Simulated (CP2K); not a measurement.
The system is NbRu.

```
Ru Nb
1.0
     3.18400    0.00000    0.00000
     0.00000    3.18400    0.00000
     0.00000    0.00000    3.18400
Ru Nb
1 1
Direct
  0.50000 0.50000 0.50000
  0.00000 0.00000 0.00000
```

```yaml
Program: CP2K 2026.2
Task: single point
Functional: PBEsol
Potentials_or_basis: POTENTIAL_UZH Ru GTH-PBE-q16, Nb GTH-PBE-q13; TZVP-MOLOPT-PBE-GTH basis
Density_cutoff: 6123 eV
k_mesh: 8 × 8 × 8
Occupations: fermi-dirac, width 0.05 eV
Spin: no spin polarisation
```

On this cell: pressure -7.2 GPa; largest force zero by symmetry; band gap on the k mesh none (metal or under the smearing width).

The same run follows on a disturbed copy (atoms moved at random, drawn with an rms of 0.05 Å):

```
Ru Nb
1.0
     3.18400    0.00000    0.00000
     0.00000    3.18400    0.00000
     0.00000    0.00000    3.18400
Ru Nb
1 1
Direct
  0.50359 0.50824 0.50945
  0.00849 0.99990 0.00095
```

Question: What does the disturbed cell give?

Answer: The energy (extrapolated to zero smearing) moves by +0.7 meV/atom; pressure -7.1 GPa; largest force 0.075 eV/Å; band gap on the k mesh none (metal or under the smearing width).

Forces on the atoms (eV/Å):
```
Ru   0.029 -0.049 -0.050
Nb  -0.029  0.049  0.050
```

Caveats: the potentials were made for another functional, which shifts forces and pressure; the basis of atomic orbitals isn't converged, which shifts pressures, moduli and gaps.

Of two timed runs behind this (PBEsol single point; inputs of 2 atoms), the shorter took 78 s of wall time and the longer 1.9 min, on one thread of Arm Neoverse V2. Launch command: `OMP_NUM_THREADS=1 cp2k.psmp -i nbru_scf.inp -o nbru_scf.out`. The hosts were shared, so the times are rough.
